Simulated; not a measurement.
Runs of the program on PdPt. It takes space group R-3m (No. 166, trigonal). Conventional cell: a = 2.767 Å, b = 2.767 Å, c = 13.681 Å, α = 90.00°, β = 90.00°, γ = 120.00°. Around Pt (site symmetry -3m) lie 6 Pt at 2.77 Å and 6 Pd at 2.78 Å. Pd (site symmetry -3m) is surrounded by 6 Pd at 2.77 Å and 6 Pt at 2.78 Å. The cell comes from a database or a generator and needn't be the stable form of this composition.

```tsv
task	level	spin	k mesh	cutoff (eV)	atoms under strain	points for each segment of the path	gap on the mesh (eV)	pressure (GPa)	V0 of scaled cells (Å³/atom)	B0 (GPa)
equation of state	LDA	off	11 × 11 × 11	420	-	-	-	-	(a)	270
elastic constants	PBEsol	off	10 × 10 × 10	420	clamped	-	none	-5.4	-	-
equation of state	r2SCAN	off	11 × 11 × 11	500	-	-	-	-	15.06	229
band structure	PBEsol	SOC, no magnetisation	11 × 11 × 11	420	-	14	none	-5.4	-	-
```

Alike in all rows: potentials or basis built-in PAW; cell as given; smearing fermi-dirac 0.05 eV.

Problem. Fill in the values left out.

Solution. (a) 14.42.

Caveats: the cell was scaled at fixed shape and fractional positions, which overstates the stiffness of a crystal with free parameters, most of all of layers and chains (some runs); the PAW data sets come from PBE, with cores solved anew for the run's functional, which leaves a small shift of forces and pressure (some runs); the cell is more than 3 GPa from zero pressure, which shifts response properties (some runs); elastic constants of metals need much finer meshes, so these are rough (some runs); the PAW data sets were made with another functional, which shifts forces and pressure a little (some runs).

A k mesh can miss the band edges, and rows without SOC leave out spin-orbit coupling on Pd, Pt.

A gap of «none» marks a metal or a gap under the smearing width.

Wall time of the runs with 2 atoms in the input: PBEsol band structure with spin-orbit coupling, 11 s on 2 threads; PBEsol elastic-constant run, 14 s on 2 threads; r2SCAN equation of state, 20 s on 2 threads; LDA equation of state, 30 s on one thread. They ran on Intel Xeon 6975P-C (Granite Rapids) or Intel Xeon at 2.3 GHz. The times give a sense of scale, and aren't a controlled comparison. The hosts were shared, so the times are rough. The program was a development build.
